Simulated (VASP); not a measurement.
# MgSi (P4/mmm) in VASP: further runs

One crystal, MgSi, is run at these levels: r2SCAN; tasks: equation of state.

Program: VASP 6.6.1. These are calculated values, not measurements. Logs are shortened: lines on timing, memory, paths and dates and some standing lists are left out, and cuts for length are marked.

## (1) Starting point

Symmetry: P4/mmm, No. 123, tetragonal system. Conventional cell: a = 2.905 Å, b = 2.905 Å, c = 4.014 Å, α = 90.00°, β = 90.00°, γ = 90.00°. Around Si (site symmetry 4/mmm) lie 8 Mg at 2.87 Å and 4 Si at 2.90 Å. Mg (site symmetry 4/mmm) is surrounded by 8 Si at 2.87 Å and 4 Mg at 2.90 Å.

The cell comes from a database or a generator and needn't be the stable form of this composition.

## (2) Equation of state, r2SCAN, 16.26 Å³/atom (a relaxed cell with its volume scaled by 0.96)

File INCAR:

```
SYSTEM = MgSi
  PREC = Accurate
  ENCUT = 520
  EDIFF = 1E-6
  ISMEAR = -1
  SIGMA = 0.05
  LREAL = .FALSE.
  LASPH = .TRUE.
  NELM = 80
  ALGO = Normal
  ISIF = 2
  LWAVE = .FALSE.
  LCHARG = .FALSE.
  METAGGA = R2SCAN
  LMIXTAU = .TRUE.
```

File KPOINTS:

```
regular mesh
0
G
  8 8 6
  0 0 0
```

File POSCAR:

```
MgSi                                    
1.0
    2.8652768962     -0.0000000000      0.0000000000
    0.0000000000      2.8652768962      0.0000000000
    0.0000000000      0.0000000000      3.9599901630
  Si              Mg            
     1     1
Direct
     0.5000000000000000    0.5000000000000000    0.5000000000000000
     0.0000000000000000    0.0000000000000000    1.0000000000000000
```

Potentials or basis: VASP PAW PBE potentials, release 64 (Si, Mg).

Run with:

```sh
> cat potpaw_PBE.64/Si/POTCAR potpaw_PBE.64/Mg/POTCAR > POTCAR
> mpirun -np 1 vasp_std > vasp.out
```

OUTCAR:

```text
SYSTEM = MgSi
   PREC = Accurate
   ENCUT = 520
   EDIFF = 1E-6
   ISMEAR = -1
   LREAL = .FALSE.
   LASPH = .TRUE.
   NELM = 80
   ISIF = 2
   METAGGA = R2SCAN

 ion  position               nearest neighbor table
   1  0.500  0.500  0.500-   2 2.83   2 2.83   2 2.83   2 2.83   2 2.83   2 2.83   2 2.83   2 2.83

   2  0.000  0.000  0.000-   1 2.83   1 2.83   1 2.83   1 2.83   1 2.83   1 2.83   1 2.83   1 2.83

  LATTYP: Found a simple tetragonal cell.
 ALAT       =     2.8652768962
 C/A-ratio  =     1.3820619460

  Lattice vectors:

 A1 = (   2.8652768962,   0.0000000000,   0.0000000000)
 A2 = (   0.0000000000,   2.8652768962,   0.0000000000)
 A3 = (   0.0000000000,   0.0000000000,   3.9599901630)

Analysis of symmetry for initial positions (statically):
=====================================================================
 Subroutine PRICEL returns:
 Original cell was already a primitive cell.

 Routine SETGRP: Setting up the symmetry group for a
 simple tetragonal supercell.

 Subroutine GETGRP returns: Found 16 space group operations
 (whereof 16 operations were pure point group operations)
 out of a pool of 16 trial point group operations.

The static configuration has the point symmetry D_4h.

Analysis of symmetry for dynamics (positions and initial velocities):
=====================================================================
 Subroutine PRICEL returns:
 Original cell was already a primitive cell.

 Routine SETGRP: Setting up the symmetry group for a
 simple tetragonal supercell.

 Subroutine GETGRP returns: Found 16 space group operations
 (whereof 16 operations were pure point group operations)
 out of a pool of 16 trial point group operations.

The dynamic configuration has the point symmetry D_4h.

 Subroutine INISYM returns: Found 16 space group operations
 (whereof 16 operations are pure point group operations),
 and found     1 'primitive' translations

----------------------------------------------------------------------------------------

                                     Primitive cell

  volume of cell :      32.5108

  direct lattice vectors                    reciprocal lattice vectors
     2.865276896  0.000000000  0.000000000     0.349006409  0.000000000  0.000000000
     0.000000000  2.865276896  0.000000000     0.000000000  0.349006409  0.000000000
     0.000000000  0.000000000  3.959990163     0.000000000  0.000000000  0.252525880

  length of vectors
     2.865276896  2.865276896  3.959990163     0.349006409  0.349006409  0.252525880

  position of ions in fractional coordinates (direct lattice)
     0.500000000  0.500000000  0.500000000
     0.000000000  0.000000000  0.000000000

  ion indices of the primitive-cell ions
   primitive index   ion index
                 1           1
                 2           2

----------------------------------------------------------------------------------------

 KPOINTS: regular mesh

Automatic generation of k-mesh.
 Grid dimensions read from file:
 generate k-points for:    8    8    6

 Generating k-lattice:

  Cartesian coordinates                     Fractional coordinates (reciprocal lattice)
     0.043625801  0.000000000  0.000000000     0.125000000  0.000000000  0.000000000
     0.000000000  0.043625801  0.000000000     0.000000000  0.125000000  0.000000000
     0.000000000  0.000000000  0.042087647     0.000000000  0.000000000  0.166666667

  Length of vectors
     0.043625801  0.043625801  0.042087647

  Shift w.r.t. Gamma in fractional coordinates (k-lattice)
     0.000000000  0.000000000  0.000000000

 Subroutine IBZKPT returns following result:
 ===========================================

 Found     60 irreducible k-points:

 Following reciprocal coordinates:
            Coordinates               Weight
  0.000000  0.000000  0.000000      1.000000
  0.125000  0.000000  0.000000      4.000000
  0.250000  0.000000  0.000000      4.000000
  0.375000  0.000000  0.000000      4.000000
  0.500000  0.000000  0.000000      2.000000
  0.125000  0.125000  0.000000      4.000000
[... 16 lines left out ...]
  0.375000  0.125000  0.166667     16.000000
  0.500000  0.125000  0.166667      8.000000
 [... further k-points ...]
   k-points           NKPTS =     60   k-points in BZ     NKDIM =     60   number of bands    NBANDS=      7
   number of dos      NEDOS =    301   number of ions     NIONS =      2
   total plane-waves  NPLWV =  17280
   dimension x,y,z NGX =    24 NGY =   24 NGZ =   30
   dimension x,y,z NGXF=    48 NGYF=   48 NGZF=   60
   ions per type =               1   1
   NGX,Y,Z   is equivalent  to a cutoff of  13.93, 13.93, 12.59 a.u.
   NGXF,Y,Z  is equivalent  to a cutoff of  27.85, 27.85, 25.19 a.u.
 SYSTEM =  MgSi
   PREC   = accura    normal or accurate (medium, high low for compatibility)
   ISTART =      0    job   : 0-new  1-cont  2-samecut
   ICHARG =      2    charge: 1-file 2-atom 10-const
   ISPIN  =      1    spin polarized calculation?
   LNONCOLLINEAR =      F non collinear calculations
   LSORBIT =      F    spin-orbit coupling
   LASPH  =      T    aspherical Exc in radial PAW
   ENCUT  =  520.0 eV  38.22 Ry    6.18 a.u.   5.33  5.33  7.36*2*pi/ulx,y,z
   NELM   =     80;   NELMIN=  2; NELMDL= -5     # of ELM steps
   EDIFF  = 0.1E-05   stopping-criterion for ELM
   LREAL  =      F    real-space projection
   EDIFFG = 0.1E-04   stopping-criterion for IOM
   NSW    =      0    number of steps for IOM
   IBRION =     -1    ionic relax: 0-MD 1-quasi-New 2-CG
   NFREE  =      0    steps in history (QN), initial steepest desc. (CG)
   ISIF   =      2    stress and relaxation
   ISYM   =      2    0-nonsym 1-usesym 2-fastsym
   POTIM  = 0.5000    time-step for ionic-motion
   TEBEG  =    0.0;   TEEND  =   0.0 temperature during run
   PSTRESS=    0.0 pullay stress
   NELECT =       6.0000    total number of electrons
   NUPDOWN=      -1.0000    fix difference up-down
   EMIN   =  10.00;   EMAX   =-10.00  energy-range for DOS
   EFERMI =   0.00;   METHOD = LEGACY
   ISMEAR =    -1;   SIGMA  =   0.05  broadening in eV -4-tet -1-fermi 0-gaus
   EFERMI_NEDOS =   21; number of points for ismear=-14 and -15
   IALGO  =     38    algorithm
   IMIX   =      4    mixing-type and parameters
     AMIX     =   0.40;   BMIX     =  1.00
     AMIX_MAG =   1.60;   BMIX_MAG =  1.00
  volume/ion in A,a.u.               =      16.26       109.70
  Fermi-wavevector in a.u.,A,eV,Ry     =   0.932072  1.761361 11.820174  0.868758
  Thomas-Fermi vector in A             =   2.058632
   LORBIT       =      0    0 simple, 1 ext, 2 COOP (PROOUT), +10 PAW based schemes
   METAGGA = R2SCAN    functional components
   LHFCALC =     F    Hartree Fock is set to
   AEXX    =    0.0000 exact exchange contribution
   IVDW    =     0    specifies the selected vdW correction
   LEPSILON=     F    determine dielectric tensor
   LRPA    =     F    only Hartree local field effects (RPA)
 non-spin polarized calculation
  energy-cutoff  :      520.00
  volume of cell :       32.51
 maximum number of plane-waves:       896
 NGX is ok and might be reduce to    24
   NGX = 11   NGY = 11   NGZ = 15

 number of electron       6.0000000 magnetization

 Free energy of the ion-electron system (eV)
  ---------------------------------------------------
  ext. energy  EPLUGINS =         0.00000000
  ---------------------------------------------------
  free energy    TOTEN  =       -12.66018283 eV

  energy without entropy =      -12.65703152  energy(sigma->0) =      -12.65860718

 E-fermi :   6.7555     XC(G=0): -10.7427

 val. band max:        6.6761185836   @ k =   0.1250   0.1250   0.0000
 cond. band min:       6.7855932909   @ k =   0.5000   0.5000   0.3333
 fundamental gap:      0.1094747073
 Fermi energy:         6.7555217963

 k-point     1 :       0.0000    0.0000    0.0000
  band No.  band energies     occupation
      1      -5.5837      2.00000
      2       3.7532      2.00000
      3       6.1488      1.99999
      4      11.5169      0.00000
      5      11.5169      0.00000
      6      12.3064      0.00000
      7      16.3946      0.00000

 k-point     2 :       0.1250    0.0000    0.0000
  band No.  band energies     occupation
      1      -5.2952      2.00000
      2       4.0041      2.00000
      3       6.4094      1.99803
      4       8.4070      0.00000
      5      11.7460      0.00000
      6      14.1341      0.00000
      7      17.5105      0.00000

 k-point     3 :       0.2500    0.0000    0.0000
  band No.  band energies     occupation
      1      -4.4411      2.00000
      2       4.7394      2.00000
      3       4.8834      2.00000
      4       7.3693      0.00001
      5      12.4088      0.00000
      6      14.1516      0.00000
      7      15.2637      0.00000

 k-point     4 :       0.3750    0.0000    0.0000
  band No.  band energies     occupation
      1      -3.0823      2.00000
      2       1.9615      2.00000
      3       5.8529      2.00000
      4       8.6945      0.00000
      5      11.4122      0.00000
      6      13.3697      0.00000
      7      13.5032      0.00000

 k-point     5 :       0.5000    0.0000    0.0000
  band No.  band energies     occupation
      1      -1.8766      2.00000
      2       0.2241      2.00000
      3       6.6558      1.76041
      4       9.8825      0.00000
      5      10.0629      0.00000
      6      11.8680      0.00000
      7      13.9926      0.00000

 k-point     6 :       0.1250    0.1250    0.0000
  band No.  band energies     occupation
      1      -5.0074      2.00000
      2       4.2557      2.00000
      3       6.6761      1.66069
      4       8.0874      0.00000
      5       9.5090      0.00000
      6      16.5197      0.00000
      7      17.7265      0.00000

 k-point     7 :       0.2500    0.1250    0.0000
  band No.  band energies     occupation
      1      -4.1550      2.00000
      2       4.9936      2.00000
      3       5.1175      2.00000
      4       7.5851      0.00000
      5       9.7377      0.00000
      6      14.4027      0.00000
      7      16.1545      0.00000
[... 121 lines left out ...]
 k-point    20 :       0.5000    0.0000    0.1667
  band No.  band energies     occupation
      1      -1.6717      2.00000
      2       0.4268      2.00000
      3       5.1368      2.00000
      4       8.0867      0.00000
      5      11.9072      0.00000
      6      14.1485      0.00000
      7      14.3578      0.00000

 k-point    21 :       0.1250    0.1250    0.1667
  band No.  band energies     occupation
      1      -4.7894      2.00000
      2       2.4532      2.00000
      3       8.2669      0.00000
      4       8.8179      0.00000
      5       9.8603      0.00000
      6      15.3428      0.00000
      7      16.5533      0.00000

 k-point    22 :       0.2500    0.1250    0.1667
  band No.  band energies     occupation
      1      -3.9403      2.00000
      2       3.2391      2.00000
      3       5.3353      2.00000
      4       9.4697      0.00000
      5      10.2612      0.00000
      6      12.6079      0.00000
      7      16.6356      0.00000

 k-point    23 :       0.3750    0.1250    0.1667
  band No.  band energies     occupation
      1      -2.5888      2.00000
      2       2.4163      2.00000
      3       4.4724      2.00000
      4       9.7650      0.00000
      5      10.6668      0.00000
      6      11.4625      0.00000
      7      15.8732      0.00000

 k-point    24 :       0.5000    0.1250    0.1667
  band No.  band energies     occupation
      1      -1.3877      2.00000
      2       0.6913      2.00000
      3       5.4038      2.00000
      4       8.3354      0.00000
      5      11.5123      0.00000
      6      12.3777      0.00000
      7      14.4992      0.00000

 [... further k-points ...]

------------------------ aborting loop because EDIFF is reached ----------------------------------------

  FORCE on cell =-STRESS in cart. coord.  units (eV):
  Direction    XX          YY          ZZ          XY          YZ          ZX
  --------------------------------------------------------------------------------------
  -------------------------------------------------------------------------------------
  Total        0.5833526      0.5833526      0.7454780      0.0000000     -0.0000000      0.0000000
  in kB       28.7484472     28.7484472     36.7382206      0.0000000     -0.0000000      0.0000000
  external PRESSURE =      31.4117050 kB  Pullay stress =       0.0000000 kB

 VOLUME and BASIS-vectors are now :
 -----------------------------------------------------------------------------
  energy-cutoff  :      520.00
  volume of cell :       32.51
      direct lattice vectors                 reciprocal lattice vectors
     2.865276896  0.000000000  0.000000000     0.349006409  0.000000000  0.000000000
     0.000000000  2.865276896  0.000000000     0.000000000  0.349006409  0.000000000
     0.000000000  0.000000000  3.959990163     0.000000000  0.000000000  0.252525880

 POSITION                                       TOTAL-FORCE (eV/Angst)
 -----------------------------------------------------------------------------------
      1.43264      1.43264      1.98000         0.000000      0.000000      0.000000
      0.00000      0.00000      0.00000         0.000000      0.000000      0.000000
 -----------------------------------------------------------------------------------
    total drift:                               -0.000000     -0.000000     -0.000000

  FREE ENERGIE OF THE ION-ELECTRON SYSTEM (eV)
  ---------------------------------------------------
  free  energy   TOTEN  =       -12.6601828295 eV

  energy  without entropy=      -12.6570315234  energy(sigma->0) =      -12.65860718
```

It took 34 s on 1 thread of AMD EPYC 9R45 (Zen 5), shared host; peak memory 0.13 GiB.

Results:

```
Free energy            : -12.6602 eV
Pressure               : 3.1 GPa
Band gap on the k mesh : none (metal or under the smearing width)
```

Caveat: the PAW data sets were made with another functional, which shifts forces and pressure a little.

## (3) Equation of state, r2SCAN, 16.59 Å³/atom (a relaxed cell with its volume scaled by 0.98)

INCAR is that of step 2.

KPOINTS is that of step 2.

File POSCAR:

```
MgSi                                    
1.0
    2.8850380510     -0.0000000000      0.0000000000
    0.0000000000      2.8850380510      0.0000000000
    0.0000000000      0.0000000000      3.9873013031
  Si              Mg            
     1     1
Direct
     0.5000000000000000    0.5000000000000000    0.5000000000000000
     0.0000000000000000    0.0000000000000000    1.0000000000000000
```

Potentials or basis: VASP PAW PBE potentials, release 64 (Si, Mg).

Run with:

```sh
> cat potpaw_PBE.64/Si/POTCAR potpaw_PBE.64/Mg/POTCAR > POTCAR
> mpirun -np 1 vasp_std > vasp.out
```

It took 33 s on 1 thread of AMD EPYC 9R45 (Zen 5), shared host; peak memory 0.13 GiB.

The run converged. Its results:

| Property | Result |
| --- | --- |
| Free energy | -12.6699 eV |
| Pressure | 1.5 GPa |
| Band gap on the k mesh | none (metal or under the smearing width) |

Caveat: the PAW data sets were made with another functional, which shifts forces and pressure a little.

## (4) Equation of state, r2SCAN, 16.93 Å³/atom

INCAR is that of step 3.

KPOINTS is that of step 3.

File POSCAR:

```
MgSi                                    
1.0
    2.9045321427     -0.0000000000      0.0000000000
    0.0000000000      2.9045321427      0.0000000000
    0.0000000000      0.0000000000      4.0142433453
  Si              Mg            
     1     1
Direct
     0.5000000000000000    0.5000000000000000    0.5000000000000000
     0.0000000000000000    0.0000000000000000    1.0000000000000000
```

Run with:

```sh
> cat potpaw_PBE.64/Si/POTCAR potpaw_PBE.64/Mg/POTCAR > POTCAR
> mpirun -np 1 vasp_std > vasp.out
```

It took 34 s on 1 thread of AMD EPYC 9R45 (Zen 5), shared host; peak memory 0.13 GiB.

The run converged. Its results:

```
Free energy            : -12.6730 eV
Pressure               : 0.0 GPa
Band gap on the k mesh : none (metal or under the smearing width)
```

Caveat: the PAW data sets were made with another functional, which shifts forces and pressure a little.

## (5) Equation of state, r2SCAN, 17.27 Å³/atom (a relaxed cell with its volume scaled by 1.02)

INCAR is that of step 4.

KPOINTS is that of step 4.

File POSCAR:

```
MgSi                                    
1.0
    2.9237680155     -0.0000000000      0.0000000000
    0.0000000000      2.9237680155      0.0000000000
    0.0000000000      0.0000000000      4.0408285131
  Si              Mg            
     1     1
Direct
     0.5000000000000000    0.5000000000000000    0.5000000000000000
     0.0000000000000000    0.0000000000000000    1.0000000000000000
```

Run with:

```sh
> cat potpaw_PBE.64/Si/POTCAR potpaw_PBE.64/Mg/POTCAR > POTCAR
> mpirun -np 1 vasp_std > vasp.out
```

Wall time 34 s (1 thread of AMD EPYC 9R45 (Zen 5), shared host); peak memory 0.13 GiB.

It converged, with:

```yaml
Free_energy: -12.6702 eV
Pressure: -1.3 GPa
Band_gap_on_the_k_mesh: none (metal or under the smearing width)
```

Caveat: the PAW data sets were made with another functional, which shifts forces and pressure a little.

## (6) Equation of state, r2SCAN, 17.61 Å³/atom (a relaxed cell with its volume scaled by 1.04)

INCAR is that of step 5.

KPOINTS is that of step 5.

File POSCAR:

```
MgSi                                    
1.0
    2.9427540541     -0.0000000000      0.0000000000
    0.0000000000      2.9427540541      0.0000000000
    0.0000000000      0.0000000000      4.0670683945
  Si              Mg            
     1     1
Direct
     0.5000000000000000    0.5000000000000000    0.5000000000000000
     0.0000000000000000    0.0000000000000000    1.0000000000000000
```

Potentials or basis: VASP PAW PBE potentials, release 64 (Si, Mg).

Run with:

```sh
> cat potpaw_PBE.64/Si/POTCAR potpaw_PBE.64/Mg/POTCAR > POTCAR
> mpirun -np 1 vasp_std > vasp.out
```

Wall time 32 s (1 thread of AMD EPYC 9R45 (Zen 5), shared host); peak memory 0.12 GiB.

Results (log left out):

| Property | Result |
| --- | --- |
| Free energy | -12.6620 eV |
| Pressure | -2.5 GPa |
| Band gap on the k mesh | none (metal or under the smearing width) |

Caveat: the PAW data sets were made with another functional, which shifts forces and pressure a little.

## (7) Equation of state, r2SCAN

No new run: the results of the series are fitted here.

What came out:

```
Equilibrium volume                        : 16.93 Å³/atom
Bulk modulus at fixed shape and positions : 70 GPa
Pressure derivative of the bulk modulus   : 4.4 (rough: it moves with the points fitted)
```

Energy against volume, from the lowest point:
| volume (Å³/atom) | energy (meV/atom) |
| --- | --- |
| 16.255 | 6.41 |
| 16.594 | 1.55 |
| 16.933 | 0.00 |
| 17.271 | 1.42 |
| 17.610 | 5.51 |

Caveat: the cell was scaled at fixed shape and fractional positions, which overstates the stiffness of a crystal with free parameters, most of all of layers and chains; the PAW data sets were made with another functional, which shifts forces and pressure a little.

## (8) The reference run

An earlier run on the cell as given: functional PBE; potentials or basis VASP PAW PBE potentials, release 64 (Si, Mg); cutoff 520 eV; k mesh 9 × 9 × 7; occupations fermi-dirac, width 0.05 eV; no spin polarisation.

- Pressure: -0.1 GPa
- Band gap on the k mesh: none (metal or under the smearing width)
